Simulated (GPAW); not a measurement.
Crystal: Ti3Nb.

```
Nb Ti
1.0
     4.13343    0.00000    0.00000
     0.00000    4.13343    0.00000
     0.00000    0.00000    4.13343
Nb Ti
1 3
Direct
  0.00000 0.00000 0.00000
  0.50000 0.50000 0.00000
  0.50000 0.00000 0.50000
  0.00000 0.50000 0.50000
```

The cell comes from a database or a generator and needn't be the stable form of this composition.

```yaml
Program: GPAW 26.7.0
Task: relaxation of cell and atoms
Functional: PBEsol
Potentials_or_basis: PAW data sets generated in the run's folder for this functional
Cutoff: 600 eV
Basis: pw
k_mesh: 6 × 6 × 6
Occupations: fermi-dirac, width 0.05 eV
Spin: no spin polarisation
```

At the start: pressure -5.5 GPa; volume 17.66 Å³/atom.

Problem. Where does the relaxation end?

Solution. Over 3 steps the energy falls by 10.5 meV/atom and the volume is 16.86 Å³/atom (-4.5 %); space group Pm-3m (No. 221, to 0.05 Å).

Step by step:
```tsv
step	energy change (eV)	largest force (eV/Å)	pressure (GPa)	volume (Å³)
1	0.0000	0.0000	-5.52	70.62
2	-0.0129	0.0000	-4.77	70.16
3	-0.0418	0.0000	0.19	67.44
```

Final structure:
```yaml
crystal:
  lattice:
    - [4.07035, 0.00000, 0.00000]
    - [0.00000, 4.07035, 0.00000]
    - [0.00000, 0.00000, 4.07035]
  atoms:
    - { symbol: Nb, position: [0.00000, 0.00000, 0.00000] }
    - { symbol: Ti, position: [0.50000, 0.50000, 0.00000] }
    - { symbol: Ti, position: [0.50000, 0.00000, 0.50000] }
    - { symbol: Ti, position: [0.00000, 0.50000, 0.50000] }
```

Caveat: the real-space grid changes only in steps as the cell moves.

The PBEsol cell relaxation behind this (4 atoms in its input) took 98 s of wall time on one thread of Arm Neoverse V2. The host was shared with other jobs.
